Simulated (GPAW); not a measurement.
# DyZn in GPAW: convergence with density grid spacing (A)

Input of the first run (density grid spacing (A) 0.2); the others differ in this setting and in those tied to it:

The input run.py:

```python
from ase.dft.bandgap import bandgap
from ase.io import read, write
from ase.units import GPa
from gpaw import GPAW, PW

atoms = read('POSCAR')
atoms.set_initial_magnetic_moments([5.0, 0.0])

calc = GPAW(mode=PW(800),
            h=0.2,
            xc='PBE',
            kpts={'size': (6, 6, 6), 'gamma': True},
            occupations={'name': 'fermi-dirac', 'width': 0.05},
            nbands=30,
            convergence={'density': 1e-05, 'energy': 1e-05},
            maxiter=100,
            txt='gpaw.txt')
atoms.calc = calc
energy = atoms.get_potential_energy()
forces = atoms.get_forces()
stress = atoms.get_stress()
calc.write('gs.gpw')
write('result.traj', atoms)
print(f'Energy: {energy:.6f} eV')
print('Forces (eV/A):')
print(forces.round(4))
print('Stress (GPa):', (stress / GPa).round(3))
print('Moments:', calc.get_magnetic_moments().round(3))
print('Fermi level:', round(calc.get_fermi_level(), 4), 'eV')
print(f'Gap: {bandgap(calc)[0]:.4f} eV, direct: {bandgap(calc, direct=True)[0]:.4f} eV')
```

File POSCAR:

```
DyZn
1.0
    3.5450065600      0.0000000000      0.0000000000
    0.0000000000      3.5450065600      0.0000000000
    0.0000000000      0.0000000000      3.5450065600
Dy Zn
1 1
Direct
    0.0000000000      0.0000000000      0.0000000000
    0.5000000000      0.5000000000      0.5000000000
```

Potentials or basis: GPAW PAW data sets (gpaw-data 1.2.1), pw.

Command:

```bash
$ OMP_NUM_THREADS=1 python run.py
```

The cell comes from a database or a generator and needn't be the stable form of this composition.

Hardware: 1 thread of Arm Neoverse V1, with other jobs on the host.

```csv
density grid spacing (A),"energy less the tightest run, at zero smearing (meV/atom)",SCF cycles,CPU time (s),peak memory (GiB)
0.24,refused,-,-,-
0.2,-0.20,18,65,0.22
0.17,-0.20,18,80,0.22
0.15,-0.11,18,90,0.23
0.13,-0.05,18,120,0.26
0.11,-0.01,18,210,0.33
0.09,0.00,18,260,0.4
```

Against the tightest run, the energy stays within 1 meV/atom from 0.2 on. The tightest run that finished is the yardstick and may itself not be fully converged.

Caveat, for the tightest run too: one-centre terms of the f shell are cut off; the magnetic or orbital state may not be the lowest; spin-orbit coupling is left out, which moves the levels of the heavy elements; without U or exact exchange the f levels are misplaced, which can close gaps and shift moments and volumes. The state reached can hang on the start; a lower one may exist.
